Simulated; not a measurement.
NbRu:

```
CELL_PARAMETERS angstrom
3.18400 0.00000 0.00000
0.00000 3.18400 0.00000
0.00000 0.00000 3.18400
ATOMIC_POSITIONS crystal
Ru 0.50000 0.50000 0.50000
Nb 0.00000 0.00000 0.00000
```

```yaml
Program: an electronic-structure code
Task: single point
Functional: PBE
Potentials_or_basis: built-in PAW
Cutoff: "420 eV (not typed: the program's choice for these potentials)"
k_mesh: 8 × 8 × 8
Occupations: fermi-dirac, width 0.05 eV
Spin: no spin polarisation
```

On this cell: pressure -2.1 GPa; largest force zero by symmetry; band gap on the k mesh none (metal or under the smearing width).

The same run follows on a disturbed copy (atoms moved at random, drawn with an rms of 0.05 Å):

```
Ru Nb
1.0
     3.18400    0.00000    0.00000
     0.00000    3.18400    0.00000
     0.00000    0.00000    3.18400
Ru Nb
1 1
Direct
  0.50359 0.50824 0.50945
  0.00849 0.99990 0.00095
```

What changes?

The energy (extrapolated to zero smearing) moves by +0.8 meV/atom; pressure -2.0 GPa; largest force 0.082 eV/Å; band gap on the k mesh none (metal or under the smearing width).

Forces in eV/Å, atoms in the order of the input:
```
Ru   0.032 -0.053 -0.054
Nb  -0.031  0.053  0.054
```

Time and hardware: of two timed runs behind this (PBE single point; inputs of 2 atoms), the shorter took 1.3 s of wall time and the longer 8.4 s, on one thread of Intel Xeon at 2.3 GHz. Launch command: `dft run input.yaml --threads 1 --pin off --max-ram 3584MiB --backend cpu --events-out ev --progress --plain --runs-dir out`. The hosts were shared, and the program was a development build.
